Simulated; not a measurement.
The system is BaO.

```
Ba O
1.0
     0.00000    2.75000    2.75000
     2.75000    0.00000    2.75000
     2.75000    2.75000    0.00000
Ba O
1 1
Direct
  0.00000 0.00000 0.00000
  0.50000 0.50000 0.50000
```

* Program: an electronic-structure code
* Task: relaxation of cell and atoms
* Functional: BLYP
* Potentials or basis: all-electron LAPW, scalar-relativistic
* Basis error allowed: 0.001 eV/atom
* k mesh: 8 × 8 × 8
* Occupations: fermi-dirac, width 0.05 eV
* Spin: no spin polarisation

At the start: volume 20.80 Å³/atom.

**Question.** Where does the relaxation end?

**Answer.** Over 5 steps the energy falls by 31.6 meV/atom and the volume is 22.56 Å³/atom (+8.5 %); space group Fm-3m (No. 225, to 0.05 Å).

The path:
```
step  energy change (eV)  largest force (eV/Å)  volume (Å³)
   1              0.0000                0.0000        41.59
   2             -0.0303                0.0000        47.98
   3             -0.0625                0.0000        45.49
   4             -0.0631                0.0000        45.12
   5             -0.0631                0.0000        45.12
```

Final structure:
```
Ba O
1.0
     0.00000    2.82558    2.82558
     2.82558    0.00000    2.82558
     2.82558    2.82558    0.00000
Ba O
1 1
Direct
  0.00000 0.00000 0.00000
  0.50000 0.50000 0.50000
```

Run time: the BLYP cell relaxation behind this (2 atoms in its input) took 18 s on one thread of Arm Neoverse V2, with a peak memory of 0.27 GiB. Launch command: `dft run input.yaml --threads 1 --pin off --max-ram 3072MiB --backend cpu --events-out ev --progress --plain --runs-dir out`. The host was shared, so the time is rough. The program was a development build.
